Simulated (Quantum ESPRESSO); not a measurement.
**Cd2SeS under changes of volume**

One of the cells (28.023 Å³/atom); the others are scaled copies at fixed shape and fractional positions:

```
Cd Se S
1.0
     4.29765    0.00000    0.00000
    -2.14883    3.72188    0.00000
     0.00000    0.00000    7.00787
Cd Se S
2 1 1
Direct
  0.33333 0.66667 0.00964
  0.00000 0.00000 0.49023
  0.33333 0.66667 0.62575
  0.00000 0.00000 0.12238
```

The cell comes from a database or a generator and needn't be the stable form of this composition.

- Program: Quantum ESPRESSO 7.5
- Functional: LDA
- Potentials or basis: GBRV 1.5 LDA
- Cutoff: 612 eV
- Density cutoff: 4898 eV
- k mesh: 7 × 7 × 4
- Occupations: fermi-dirac, width 0.05 eV
- Spin: no spin polarisation

```csv
volume (Å³/atom),energy over the lowest point (meV/atom),pressure (GPa),gap on the mesh (eV)
26.342,0.00,-1.7,0.52
26.902,7.81,-2.8,0.47
27.463,19.22,-3.8,0.43
28.023,33.79,-4.6,0.39
28.584,51.16,-5.4,0.34
29.144,70.99,-6.0,0.30
29.705,?,?,?
```

Problem. What does the run at 29.705 Å³/atom give?

Solution. Energy over the lowest point 92.98 meV/atom; pressure -6.6 GPa; gap on the mesh 0.26 eV.

Worked out: A Birch-Murnaghan fit of order 3 (a polynomial in V^(-2/3)) to the other rows has its minimum at 25.59 Å³/atom, just outside them, with B0 = V·E''(V) = 62 GPa and B' = 4.7 at fixed shape and positions, which overstates the stiffness. It gives 93.02 meV/atom at 29.705 Å³/atom, against the run's 92.98, and -dE/dV = -6.6 GPa, against -6.6. A straight line through the other rows of the gap, of slope -2.16 eV per unit of ln V (its deformation potential), extrapolates to 0.26 eV, against the run's 0.26.

Energies are extrapolated to zero smearing.

Spin-orbit coupling on Cd, Se is left out.

Cost: 7 timed runs behind this (LDA single point; inputs of 4 atoms) needed 47 to 51 s of wall time each (median 49 s), on 2 MPI ranks of Arm Neoverse V1. Launch command: `OMP_NUM_THREADS=1 mpirun -n 2 pw.x -nk 2 -in pw.in > pw.out`. The hosts were shared, so the times are rough.
